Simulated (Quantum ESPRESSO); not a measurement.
ErC2:

```xyz
3
Lattice="-1.8129 1.8129 3.0741 1.8129 -1.8129 3.0741 1.8129 1.8129 -3.0741" Properties=species:S:1:pos:R:3 pbc="T T T"
Er    0.0000    0.0000    0.0000
C     0.0000    0.0000    2.4215
C     0.0000    0.0000    3.7267
```

The cell comes from a database or a generator and needn't be the stable form of this composition.

Below is the output of Quantum ESPRESSO 7.5 for this cell. Logs are shortened: lines on timing, memory, paths and dates and some standing lists are left out, and cuts for length are marked.

```text
This program is part of the open-source Quantum ESPRESSO suite
     for quantum simulation of materials; please cite
         "P. Giannozzi et al., J. Phys.:Condens. Matter 21 395502 (2009);
         "P. Giannozzi et al., J. Phys.:Condens. Matter 29 465901 (2017);
         "P. Giannozzi et al., J. Chem. Phys. 152 154105 (2020);
     in publications or presentations arising from this work. More details at

     file Er.paw.z_22.atompaw.wentzcovitch.v1.2.upf: wavefunction(s)  6S 0P 5D 0D 4F 0F renormalized
     file C.pbe-n-kjpaw_psl.1.0.0.UPF: wavefunction(s)  2S 2P renormalized
     Message from routine setup:
     using ibrav=0 with symmetry is DISCOURAGED, use correct ibrav instead

     G-vector sticks info
     --------------------
     sticks:   dense  smooth     PW     G-vecs:    dense   smooth      PW
     Sum        1983     977    349                42531    14991    3169

     Using Slab Decomposition

     bravais-lattice index     =            0
     lattice parameter (alat)  =       7.5643  a.u.
     unit-cell volume          =     272.7096 (a.u.)^3
     number of atoms/cell      =            3
     number of atomic types    =            2
     number of electrons       =        30.00
     number of Kohn-Sham states=           25
     kinetic-energy cutoff     =      55.0000  Ry
     charge density cutoff     =     440.0000  Ry
     scf convergence threshold =      6.0E-10
     mixing beta               =       0.3000
     number of iterations used =            8  plain     mixing
     Exchange-correlation= SLA  PW   PBX  PBC
                           (   1   4   3   4   0   0   0)

     celldm(1)=   7.564318  celldm(2)=   0.000000  celldm(3)=   0.000000
     celldm(4)=   0.000000  celldm(5)=   0.000000  celldm(6)=   0.000000

     crystal axes: (cart. coord. in units of alat)
               a(1) = (  -0.452890   0.452890   0.767972 )
               a(2) = (   0.452890  -0.452890   0.767972 )
               a(3) = (   0.452890   0.452890  -0.767972 )

     reciprocal axes: (cart. coord. in units 2 pi/alat)
               b(1) = ( -0.000000  1.104020  0.651065 )
               b(2) = (  1.104020 -0.000000  0.651065 )
               b(3) = (  1.104020  1.104020  0.000000 )

     PseudoPot. # 1 for Er read from file:
     Er.paw.z_22.atompaw.wentzcovitch.v1.2.upf
     Pseudo is Projector augmented-wave + core cor, Zval = 22.0
[... 31 lines left out ...]
     Er              0.204
     C               0.000

     16 Sym. Ops., with inversion, found

   Cartesian axes

     site n.     atom                  positions (alat units)
         1        Er     tau(   1) = (   0.0000000   0.0000000   0.0000000  )
         2        C      tau(   2) = (  -0.0000000  -0.0000000   0.6049362  )
         3        C      tau(   3) = (   0.0000000   0.0000000   0.9310079  )

     number of k points=   102  Fermi-Dirac smearing, width (Ry)=  0.0037

     Number of k-points >= 100: set verbosity='high' to print them.

     Dense  grid:    42531 G-vectors     FFT dimensions: (  54,  54,  54)

     Smooth grid:    14991 G-vectors     FFT dimensions: (  36,  36,  36)

     Check: negative core charge=   -0.000001
     Generating pointlists ...
     new r_m :   0.2495 (alat units)  1.8876 (a.u.) for type    1
     new r_m :   0.1345 (alat units)  1.0174 (a.u.) for type    2

     Initial potential from superposition of free atoms

     starting charge      29.9957, renormalised to      30.0000
     Starting wfcs are   40 randomized atomic wfcs

     Self-consistent Calculation

     iteration #  1     ecut=    55.00 Ry     beta= 0.30
     Davidson diagonalization with overlap
     ethr =  1.00E-02,  avg # of iterations =  7.0

     total energy              =    -922.75169895 Ry
     estimated scf accuracy    <       0.42215886 Ry
[... 194 lines left out ...]
     iteration # 21     ecut=    55.00 Ry     beta= 0.30
     Davidson diagonalization with overlap
     ethr =  1.36E-11,  avg # of iterations =  2.4

     Magnetic moment per site  (integrated on atomic sphere of radius R)
     atom   1 (R=0.250)  charge= 18.6489  magn=  2.5891
     atom   2 (R=0.135)  charge=  1.3245  magn= -0.0052
     atom   3 (R=0.135)  charge=  1.3245  magn= -0.0052

     End of self-consistent calculation

     Number of k-points >= 100: set verbosity='high' to print the bands.

     the Fermi energy is    13.2515 ev

!    total energy              =    -922.82665108 Ry
     total all-electron energy =     -1038.354847 Ry
     estimated scf accuracy    <          3.3E-10 Ry
     smearing contrib. (-TS)   =      -0.00311995 Ry
     internal energy E=F+TS    =    -922.82353113 Ry

     The total energy is F=E-TS. E is the sum of the following terms:
     one-electron contribution =    -243.92567147 Ry
     hartree contribution      =     127.79079131 Ry
     xc contribution           =     -42.26819884 Ry
     ewald contribution        =    -263.95279418 Ry
     one-center paw contrib.   =    -500.46765795 Ry

     total magnetization       =     2.54 Bohr mag/cell
     absolute magnetization    =     2.68 Bohr mag/cell

     convergence has been achieved in  21 iterations

     Forces acting on atoms (cartesian axes, Ry/au):

     atom    1 type  1   force =     0.00000000    0.00000000    0.00000000
     atom    2 type  2   force =     0.00000000   -0.00000000    0.03428573
     atom    3 type  2   force =    -0.00000000   -0.00000000   -0.03428573

     Total force =     0.048487     Total SCF correction =     0.000008

     Computing stress (Cartesian axis) and pressure

          total   stress  (Ry/bohr**3)                   (kbar)     P=       26.81
   0.00025601   0.00000000   0.00000000           37.66        0.00        0.00
   0.00000000   0.00025601   0.00000000            0.00       37.66        0.00
   0.00000000   0.00000000   0.00003483            0.00        0.00        5.12

=------------------------------------------------------------------------------=
   JOB DONE.
=------------------------------------------------------------------------------=
```

Question: What input gives this log?

Answer: Single point with PBE, collinear spin, ferromagnetic start. The files as run (others can give the same):

pw.in
```
&CONTROL
  calculation = 'scf'
  prefix = 'pwscf'
  outdir = './tmp'
  pseudo_dir = './pseudo'
  tprnfor = .true.
  tstress = .true.
  disk_io = 'nowf'
/
&SYSTEM
  ibrav = 0
  nat = 3
  ntyp = 2
  ecutwfc = 55
  ecutrho = 440
  nbnd = 25
  occupations = 'smearing'
  smearing = 'fd'
  degauss = 0.00367493
  nspin = 2
  starting_magnetization(1) = 0.2045
  starting_magnetization(2) = 0
/
&ELECTRONS
  conv_thr = 6d-10
  electron_maxstep = 120
  mixing_beta = 0.3
/
ATOMIC_SPECIES
Er   167.2590 Er.paw.z_22.atompaw.wentzcovitch.v1.2.upf
C     12.0110 C.pbe-n-kjpaw_psl.1.0.0.UPF
CELL_PARAMETERS angstrom
  -1.8128580000    1.8128580000    3.0740880000
   1.8128580000   -1.8128580000    3.0740880000
   1.8128580000    1.8128580000   -3.0740880000
ATOMIC_POSITIONS crystal
Er     0.0000000000    0.0000000000    0.0000000000
C      0.3938530000    0.3938530000    0.0000000000
C      0.6061470000    0.6061470000    0.0000000000
K_POINTS automatic
10 10 10 0 0 0
```

Potentials or basis: SSSP 1.3 efficiency PBE.
Launch:
```console
$ OMP_NUM_THREADS=1 pw.x -in pw.in > pw.out
```

Caveat: the magnetic or orbital state may not be the lowest.

Run time: the PBE single point behind this (3 atoms in its input) needed 5.6 min (wall time) on one thread of Arm Neoverse V2. The host was shared with other jobs.
